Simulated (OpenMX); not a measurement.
# AlBW (Cmcm) in OpenMX: reference runs

Reference runs on AlBW: the cell as given and a disturbed copy.

All numbers are computed with OpenMX 3.8.5; they aren't measurements. Logs are shortened: lines on timing, memory, paths and dates and some standing lists are left out, and cuts for length are marked.

### 1 Starting point

Symmetry: Cmcm, No. 63, orthorhombic system. Conventional cell: a = 3.206 Å, b = 13.917 Å, c = 3.104 Å, α = 90.00°, β = 90.00°, γ = 90.00°. Around W (site symmetry m2m) lie 6 B at 2.36 Å and 4 Al at 2.70 Å. Al (site symmetry m2m) is surrounded by 1 B at 2.30 Å and 4 Al at 2.63 Å. Around B (site symmetry m2m) lie 2 B at 1.83 Å.

The cell comes from a database or a generator and needn't be the stable form of this composition.

### 2 Single point, PBE

Contents of AlBW.dat:

```
System.CurrrentDirectory             ./
System.Name                          AlBW
DATA.PATH                            ./DFT_DATA13
level.of.stdout                      1
level.of.fileout                     0
Species.Number                       3
<Definition.of.Atomic.Species
  W   W7.0-s3p2d2f1          W_PBE13
  Al  Al7.0-s2p2d1           Al_PBE13
  B   B7.0-s2p2d1            B_PBE13
Definition.of.Atomic.Species>

Atoms.Number                         6
Atoms.SpeciesAndCoordinates.Unit     FRAC
<Atoms.SpeciesAndCoordinates
    1  W     0.9095817500    0.0904182500    0.2500000000   6.000  6.000
    2  W     0.0904182500    0.9095817500    0.7500000000   6.000  6.000
    3  Al    0.3001384700    0.6998615300    0.7500000000   1.500  1.500
    4  Al    0.6998615300    0.3001384700    0.2500000000   1.500  1.500
    5  B     0.4654847100    0.5345152900    0.7500000000   1.500  1.500
    6  B     0.5345152900    0.4654847100    0.2500000000   1.500  1.500
Atoms.SpeciesAndCoordinates>

Atoms.UnitVectors.Unit               Ang
<Atoms.UnitVectors
     1.6029803700   -6.9586997800    0.0000000000
     1.6029803700    6.9586997800    0.0000000000
     0.0000000000    0.0000000000    3.1044452500
Atoms.UnitVectors>

scf.XcType                           GGA-PBE
scf.SpinPolarization                 off
scf.ElectronicTemperature            580.226
scf.energycutoff                     400.0
scf.maxIter                          100
scf.EigenvalueSolver                 band
scf.Kgrid                            9 9 9
scf.Mixing.Type                      rmm-diisk
scf.Init.Mixing.Weight               0.05
scf.Min.Mixing.Weight                0.001
scf.Max.Mixing.Weight                0.3
scf.Mixing.History                   25
scf.Mixing.StartPulay                8
scf.criterion                        1.0e-8
scf.stress.tensor                    on
MD.Type                              nomd
```

Potentials or basis: OpenMX 2013 PBE set, W7.0-s3p2d2f1, Al7.0-s2p2d1, B7.0-s2p2d1, grid cutoff 400 Ry.

On the command line:

```sh
openmx AlBW.dat -nt 1 > AlBW.std
```

AlBW.out:

```text
Required cutoff energy (Ryd) for 3D-grids = 400.0000
      Used cutoff energy (Ryd) for 3D-grids = 366.9826, 366.9826, 371.6542
  Num. of grids of a-, b-, and c-axes = 36, 36, 36

  Num.Grid1.    36
  Num.Grid2.    36
  Num.Grid3.    36

  Cell_Volume =    467.376435590636 (Bohr^3)
  GridVol     =      0.010017499048 (Bohr^3)
  Cell vectors (bohr) of the grid cell (gtv)
    gtv_a =  0.084144268455, -0.365278772805,  0.000000000000
    gtv_b =  0.084144268455,  0.365278772805,  0.000000000000
    gtv_c =  0.000000000000,  0.000000000000,  0.162959746362
    |gtv_a| =  0.374845087704
    |gtv_b| =  0.374845087704
    |gtv_c| =  0.162959746362

***********************************************************

***********************************************************
                  SCF history at MD= 1
***********************************************************

   SCF=   1  NormRD=  1.000000000000  Uele= -29.063263882053
   SCF=   2  NormRD=  0.942384760323  Uele= -29.070708550858
   SCF=   3  NormRD=  0.353456807750  Uele= -29.276796709371
   SCF=   4  NormRD=  0.226452047503  Uele= -29.390815272882
   SCF=   5  NormRD=  0.154758683894  Uele= -29.381606454738
   SCF=   6  NormRD=  0.106719870256  Uele= -29.396983388180
   SCF=   7  NormRD=  0.074085495239  Uele= -29.399065207043
   SCF=   8  NormRD=  0.051600645918  Uele= -29.403434701841
   SCF=   9  NormRD=  0.009299724437  Uele= -29.403328727089
   SCF=  10  NormRD=  0.009102659852  Uele= -29.416987074416
   SCF=  11  NormRD=  0.001063501390  Uele= -29.409044179448
   SCF=  12  NormRD=  0.000171685431  Uele= -29.409712080297
   SCF=  13  NormRD=  0.000106379531  Uele= -29.409791630241
   SCF=  14  NormRD=  0.000006508185  Uele= -29.409759223870
   SCF=  15  NormRD=  0.000001365793  Uele= -29.409762179145
   SCF=  16  NormRD=  0.000000210776  Uele= -29.409762244718
   SCF=  17  NormRD=  0.000000784681  Uele= -29.409762295481
   SCF=  18  NormRD=  0.000000015840  Uele= -29.409762311213
   SCF=  19  NormRD=  0.000000000921  Uele= -29.409762303815

***********************************************************
        Total energy (Hartree) at MD = 1
***********************************************************

  Uele.        -29.409762303815

  Ukin.         42.188607661771
  UH0.       -1735.250331102798
  UH1.           0.029490252284
  Una.         -48.036837396779
  Unl.           0.367529915378
  Uxc0.        -17.862136661527
  Uxc1.        -17.862136661527
  Ucore.      1657.966052303926
  Uhub.          0.000000000000
  Ucs.           0.000000000000
  Uzs.           0.000000000000
  Uzo.           0.000000000000
  Uef.           0.000000000000
  UvdW           0.000000000000
  Utot.       -118.459761689271

  Note:

  Utot = Ukin+UH0+UH1+Una+Unl+Uxc0+Uxc1+Ucore+Uhub+Ucs+Uzs+Uzo+Uef+UvdW

  Uene:   band energy
  Ukin:   kinetic energy
  UH0:    electric part of screened Coulomb energy
  UH1:    difference electron-electron Coulomb energy
  Una:    neutral atom potential energy
  Unl:    non-local potential energy
  Uxc0:   exchange-correlation energy for alpha spin
  Uxc1:   exchange-correlation energy for beta spin
  Ucore:  core-core Coulomb energy
  Uhub:   LDA+U energy
  Ucs:    constraint energy for spin orientation
  Uzs:    Zeeman term for spin magnetic moment
  Uzo:    Zeeman term for orbital magnetic moment
  Uef:    electric energy by electric field
  UvdW:   semi-empirical vdW energy

  (see also PRB 72, 045121(2005) for the energy contributions)

  Chemical potential (Hartree)      -0.220329036715
[... 116 lines left out ...]
 Sum of MulP: up   =    18.00000 down          =    18.00000
              total=    36.00000 ideal(neutral)=    36.00000

  Decomposed Mulliken populations

    1    W          Up spin      Down spin     Sum           Diff
            multiple
  s           0    0.309020725  0.309020725   0.618041449   0.000000000
   sum over m      0.309020725  0.309020725   0.618041449   0.000000000
  s           1    0.003587953  0.003587953   0.007175906   0.000000000
   sum over m      0.003587953  0.003587953   0.007175906   0.000000000
  s           2    0.001684649  0.001684649   0.003369299   0.000000000
   sum over m      0.001684649  0.001684649   0.003369299   0.000000000
   sum over m+mul  0.314293327  0.314293327   0.628586654   0.000000000
  px          0    0.996766974  0.996766974   1.993533949   0.000000000
  py          0    0.996227609  0.996227609   1.992455218   0.000000000
  pz          0    0.996067437  0.996067437   1.992134874   0.000000000
   sum over m      2.989062020  2.989062020   5.978124041   0.000000000
  px          1    0.141831439  0.141831439   0.283662877   0.000000000
  py          1    0.132878525  0.132878525   0.265757050   0.000000000
  pz          1    0.143283755  0.143283755   0.286567511   0.000000000
   sum over m      0.417993719  0.417993719   0.835987438   0.000000000
   sum over m+mul  3.407055739  3.407055739   6.814111479   0.000000000
  d3z^2-r^2   0    0.442140050  0.442140050   0.884280099   0.000000000
  dx^2-y^2    0    0.444319687  0.444319687   0.888639375   0.000000000
  dxy         0    0.529329843  0.529329843   1.058659685   0.000000000
  dxz         0    0.513363101  0.513363101   1.026726203   0.000000000
  dyz         0    0.502098284  0.502098284   1.004196569   0.000000000
   sum over m      2.431250965  2.431250965   4.862501930   0.000000000
  d3z^2-r^2   1   -0.022654188 -0.022654188  -0.045308376   0.000000000
  dx^2-y^2    1   -0.022737482 -0.022737482  -0.045474965   0.000000000
  dxy         1   -0.014049539 -0.014049539  -0.028099077   0.000000000
  dxz         1   -0.011948867 -0.011948867  -0.023897734   0.000000000
  dyz         1   -0.019759389 -0.019759389  -0.039518779   0.000000000
   sum over m     -0.091149465 -0.091149465  -0.182298931   0.000000000
   sum over m+mul  2.340101500  2.340101500   4.680203000   0.000000000
  f5z^2-3r^2  0    0.024138471  0.024138471   0.048276941   0.000000000
  f5xz^2-xr^2 0    0.036763927  0.036763927   0.073527854   0.000000000
  f5yz^2-yr^2 0    0.034413994  0.034413994   0.068827989   0.000000000
  fzx^2-zy^2  0    0.029493186  0.029493186   0.058986372   0.000000000
  fxyz        0    0.028378700  0.028378700   0.056757400   0.000000000
  fx^3-3*xy^2 0    0.029800155  0.029800155   0.059600310   0.000000000
  f3yx^2-y^3  0    0.033409138  0.033409138   0.066818276   0.000000000
   sum over m      0.216397571  0.216397571   0.432795143   0.000000000
   sum over m+mul  0.216397571  0.216397571   0.432795143   0.000000000

    2    W          Up spin      Down spin     Sum           Diff
            multiple
  s           0    0.309020725  0.309020725   0.618041449   0.000000000
   sum over m      0.309020725  0.309020725   0.618041449   0.000000000
  s           1    0.003587953  0.003587953   0.007175906   0.000000000
   sum over m      0.003587953  0.003587953   0.007175906   0.000000000
  s           2    0.001684649  0.001684649   0.003369299   0.000000000
   sum over m      0.001684649  0.001684649   0.003369299   0.000000000
   sum over m+mul  0.314293327  0.314293327   0.628586654   0.000000000
  px          0    0.996766974  0.996766974   1.993533949   0.000000000
  py          0    0.996227609  0.996227609   1.992455218   0.000000000
  pz          0    0.996067437  0.996067437   1.992134874   0.000000000
   sum over m      2.989062020  2.989062020   5.978124041   0.000000000
  px          1    0.141831439  0.141831439   0.283662877   0.000000000
  py          1    0.132878525  0.132878525   0.265757050   0.000000000
  pz          1    0.143283755  0.143283755   0.286567511   0.000000000
   sum over m      0.417993719  0.417993719   0.835987438   0.000000000
   sum over m+mul  3.407055739  3.407055739   6.814111479   0.000000000
  d3z^2-r^2   0    0.442140050  0.442140050   0.884280099   0.000000000
  dx^2-y^2    0    0.444319687  0.444319687   0.888639375   0.000000000
  dxy         0    0.529329843  0.529329843   1.058659685   0.000000000
  dxz         0    0.513363101  0.513363101   1.026726203   0.000000000
  dyz         0    0.502098284  0.502098284   1.004196569   0.000000000
   sum over m      2.431250965  2.431250965   4.862501930   0.000000000
  d3z^2-r^2   1   -0.022654188 -0.022654188  -0.045308376   0.000000000
  dx^2-y^2    1   -0.022737482 -0.022737482  -0.045474965   0.000000000
  dxy         1   -0.014049539 -0.014049539  -0.028099077   0.000000000
  dxz         1   -0.011948867 -0.011948867  -0.023897734   0.000000000
  dyz         1   -0.019759389 -0.019759389  -0.039518779   0.000000000
   sum over m     -0.091149465 -0.091149465  -0.182298931   0.000000000
   sum over m+mul  2.340101500  2.340101500   4.680203000   0.000000000
  f5z^2-3r^2  0    0.024138471  0.024138471   0.048276941   0.000000000
  f5xz^2-xr^2 0    0.036763927  0.036763927   0.073527854   0.000000000
  f5yz^2-yr^2 0    0.034413994  0.034413994   0.068827989   0.000000000
  fzx^2-zy^2  0    0.029493186  0.029493186   0.058986372   0.000000000
  fxyz        0    0.028378700  0.028378700   0.056757400   0.000000000
  fx^3-3*xy^2 0    0.029800155  0.029800155   0.059600310   0.000000000
  f3yx^2-y^3  0    0.033409138  0.033409138   0.066818276   0.000000000
   sum over m      0.216397571  0.216397571   0.432795143   0.000000000
   sum over m+mul  0.216397571  0.216397571   0.432795143   0.000000000

    3   Al          Up spin      Down spin     Sum           Diff
            multiple
  s           0    0.478072577  0.478072577   0.956145154   0.000000000
   sum over m      0.478072577  0.478072577   0.956145154   0.000000000
  s           1    0.014216610  0.014216610   0.028433220   0.000000000
   sum over m      0.014216610  0.014216610   0.028433220   0.000000000
   sum over m+mul  0.492289187  0.492289187   0.984578373   0.000000000
  px          0    0.225967995  0.225967995   0.451935990   0.000000000
  py          0    0.238471724  0.238471724   0.476943448   0.000000000
  pz          0    0.223069673  0.223069673   0.446139346   0.000000000
   sum over m      0.687509392  0.687509392   1.375018784   0.000000000
  px          1   -0.000758123 -0.000758123  -0.001516246   0.000000000
  py          1   -0.000854049 -0.000854049  -0.001708097   0.000000000
  pz          1   -0.001693817 -0.001693817  -0.003387635   0.000000000
[... 68 lines left out ...]
   sum over m      0.882437856  0.882437856   1.764875712   0.000000000
  px          1   -0.004510408 -0.004510408  -0.009020817   0.000000000
  py          1   -0.010835994 -0.010835994  -0.021671988   0.000000000
  pz          1   -0.000941489 -0.000941489  -0.001882978   0.000000000
   sum over m     -0.016287891 -0.016287891  -0.032575783   0.000000000
   sum over m+mul  0.866149965  0.866149965   1.732299930   0.000000000
  d3z^2-r^2   0    0.018946104  0.018946104   0.037892209   0.000000000
  dx^2-y^2    0    0.017154780  0.017154780   0.034309559   0.000000000
  dxy         0    0.015002635  0.015002635   0.030005271   0.000000000
  dxz         0    0.016523898  0.016523898   0.033047797   0.000000000
  dyz         0    0.022035177  0.022035177   0.044070353   0.000000000
   sum over m      0.089662594  0.089662594   0.179325189   0.000000000
   sum over m+mul  0.089662594  0.089662594   0.179325189   0.000000000

***********************************************************
       xyz-coordinates (Ang) and forces (Hartree/Bohr)
***********************************************************

<coordinates.forces
  6
    1     W     1.60298  -5.70031   0.77611   0.000000003214  0.001287009778  0.000000005257
    2     W     1.60298   5.70031   2.32833  -0.000000003268 -0.001287009778 -0.000000005257
    3    Al     1.60298   2.78155   2.32833  -0.000000001227  0.003485427859  0.000000006417
    4    Al     1.60298  -2.78155   0.77611   0.000000001307 -0.003485427859 -0.000000006417
    5     B     1.60298   0.48036   2.32833  -0.000000005634 -0.000667176272 -0.000000004691
    6     B     1.60298  -0.48036   0.77611   0.000000005608  0.000667176272  0.000000004691
coordinates.forces>

***********************************************************
       Fractional coordinates of the final structure
***********************************************************

     1      W     0.90958175000000   0.09041825000000   0.25000000000000
     2      W     0.09041825000000   0.90958175000000   0.75000000000000
     3     Al     0.30013847000000   0.69986153000000   0.75000000000000
     4     Al     0.69986153000000   0.30013847000000   0.25000000000000
     5      B     0.46548471000000   0.53451529000000   0.75000000000000
     6      B     0.53451529000000   0.46548471000000   0.25000000000000
```

Run time: 8.3 min. Hardware: 1 thread of Arm Neoverse V1, shared host; peak memory 1 GiB.

Results:

| Quantity | Value |
| --- | --- |
| Free energy | -3223.4645 eV |
| Pressure | 5.2 GPa |
| Largest force | 0.179 eV/Å |
| Band gap on the k mesh | none (metal or under the smearing width) |

Forces in eV/Å, atoms in the order of the input:
```
W    0.000  0.066  0.000
W    0.000 -0.066  0.000
Al   0.000  0.179  0.000
Al   0.000 -0.179  0.000
B    0.000 -0.034  0.000
B    0.000  0.034  0.000
```

Caveat: the basis of atomic orbitals isn't converged, which shifts pressures, moduli and gaps.

### 3 Single point, PBE (atoms moved at random, drawn with an rms of 0.05 Å)

AlBW.dat: that of step 2 with these lines changed.

```diff
@@ -15,8 +15,8 @@
 <Atoms.SpeciesAndCoordinates
-    1  W     0.9095817500    0.0904182500    0.2500000000   6.000  6.000
-    2  W     0.0904182500    0.9095817500    0.7500000000   6.000  6.000
-    3  Al    0.3001384700    0.6998615300    0.7500000000   1.500  1.500
-    4  Al    0.6998615300    0.3001384700    0.2500000000   1.500  1.500
-    5  B     0.4654847100    0.5345152900    0.7500000000   1.500  1.500
-    6  B     0.5345152900    0.4654847100    0.2500000000   1.500  1.500
+    1  W     0.9177710000    0.0925690000    0.2498140000   6.000  6.000
+    2  W     0.0948270000    0.9170090000    0.7392340000   6.000  6.000
+    3  Al    0.3093800000    0.7049380000    0.7592120000   1.500  1.500
+    4  Al    0.6969300000    0.3030990000    0.2476950000   1.500  1.500
+    5  B     0.4508650000    0.5225740000    0.7577090000   1.500  1.500
+    6  B     0.5225790000    0.4593520000    0.2677890000   1.500  1.500
 Atoms.SpeciesAndCoordinates>
```

Potentials or basis: OpenMX 2013 PBE set, W7.0-s3p2d2f1, Al7.0-s2p2d1, B7.0-s2p2d1, grid cutoff 400 Ry.

On the command line:

```sh
openmx AlBW.dat -nt 1 > AlBW.std
```

AlBW.out:

```text
Required cutoff energy (Ryd) for 3D-grids = 400.0000
      Used cutoff energy (Ryd) for 3D-grids = 366.9826, 366.9826, 371.6542
  Num. of grids of a-, b-, and c-axes = 36, 36, 36

  Num.Grid1.    36
  Num.Grid2.    36
  Num.Grid3.    36

  Cell_Volume =    467.376435590636 (Bohr^3)
  GridVol     =      0.010017499048 (Bohr^3)
  Cell vectors (bohr) of the grid cell (gtv)
    gtv_a =  0.084144268455, -0.365278772805,  0.000000000000
    gtv_b =  0.084144268455,  0.365278772805,  0.000000000000
    gtv_c =  0.000000000000,  0.000000000000,  0.162959746362
    |gtv_a| =  0.374845087704
[... 364 lines left out ...]
  pz          1   -0.000477242 -0.000477242  -0.000954484   0.000000000
   sum over m     -0.012439474 -0.012439474  -0.024878948   0.000000000
   sum over m+mul  0.856123968  0.856123968   1.712247935   0.000000000
  d3z^2-r^2   0    0.019365330  0.019365330   0.038730660   0.000000000
  dx^2-y^2    0    0.018095561  0.018095561   0.036191123   0.000000000
  dxy         0    0.015080269  0.015080269   0.030160538   0.000000000
  dxz         0    0.017297099  0.017297099   0.034594197   0.000000000
  dyz         0    0.022387353  0.022387353   0.044774706   0.000000000
   sum over m      0.092225612  0.092225612   0.184451224   0.000000000
   sum over m+mul  0.092225612  0.092225612   0.184451224   0.000000000

***********************************************************
       xyz-coordinates (Ang) and forces (Hartree/Bohr)
***********************************************************

<coordinates.forces
  6
    1     W     1.61956  -5.74233   0.77553  -0.010531343822  0.025160551175  0.002707209349
    2     W     1.62195   5.72132   2.29491  -0.010105460993 -0.009683998920  0.016820622933
    3    Al     1.62593   2.75257   2.35693  -0.002642483673  0.011352926568 -0.005243826397
    4    Al     1.60303  -2.74055   0.76896   0.003030773853 -0.010378186013  0.000937869715
    5     B     1.56040   0.49900   2.35227   0.010835470215 -0.005877518578  0.001252902738
    6     B     1.57402  -0.43998   0.83134   0.009411110244 -0.009273414089 -0.016566525121
coordinates.forces>

***********************************************************
       Fractional coordinates of the final structure
***********************************************************

     1      W     0.91777100000000   0.09256900000000   0.24981400000000
     2      W     0.09482700000000   0.91700900000000   0.73923400000000
     3     Al     0.30938000000000   0.70493800000000   0.75921200000000
     4     Al     0.69693000000000   0.30309900000000   0.24769500000000
     5      B     0.45086500000000   0.52257400000000   0.75770900000000
     6      B     0.52257900000000   0.45935200000000   0.26778900000000
```

Run time: 8.7 min. Hardware: 1 thread of Arm Neoverse V1, shared host; peak memory 1 GiB.

Results:

```yaml
Free_energy: -3223.3216 eV
Pressure: 7.7 GPa
Largest_force: 1.409 eV/Å
Band_gap_on_the_k_mesh: none (metal or under the smearing width)
```

Forces on the atoms (eV/Å):
```
W   -0.542  1.294  0.139
W   -0.520 -0.498  0.865
Al  -0.136  0.584 -0.270
Al   0.156 -0.534  0.048
B    0.557 -0.302  0.064
B    0.484 -0.477 -0.852
```

Caveat: the basis of atomic orbitals isn't converged, which shifts pressures, moduli and gaps.
